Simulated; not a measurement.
## YAs: all-electron results

```xyz
2
Lattice="0.0000 2.9129 2.9129 2.9129 0.0000 2.9129 2.9129 2.9129 0.0000" Properties=species:S:1:pos:R:3 pbc="T T T"
Y     0.0000    0.0000    0.0000
As    2.9129    2.9129    2.9129
```

Atom numbers follow the list: Y1, As2.

The cell is the one relaxed in the Materials Project (mp-933), not relaxed further here; entries there can be hypothetical.

Levels of theory: DFT, r2SCAN, all-electron LAPW, scalar-relativistic; DFT, r2SCAN, PAW with the program's default frozen-core files, scalar-relativistic.

For LAPW: a Γ-centred 10×10×10 k mesh, Fermi–Dirac smearing of 0.05 eV, basis error target 1 meV/atom, no spin polarisation. PAW takes a cutoff of 500 eV at this cell (files made with PBE, cores remade for this functional). The runs share mesh, smearing and spin set-up. Values come from LAPW unless marked.

```yaml
Band_gap: "none: bands cross the Fermi level, a metal"
Density_of_states_at_the_Fermi_level_0.2_eV_bin: 0.08 states/eV per cell
Löwdin_charges_with_0.04_e_of_the_cell_spilling_out_of_the_atomic_basis_so_their_sizes_and_signs_hang_on_that_basis: Y1 0.67, As2 -0.64 e
Bader_charges_from_the_PAW_run: Y1 +1.83, As2 -1.83 e
Volume_per_atom: 166.8 bohr³
Pressure_at_this_cell: -0.07 GPa
```

Time and hardware: of two timed runs behind this (inputs of 2 atoms), the shorter needed 19 s of wall time and the longer 20 s, on one thread (processor not recorded). The program was a development build.
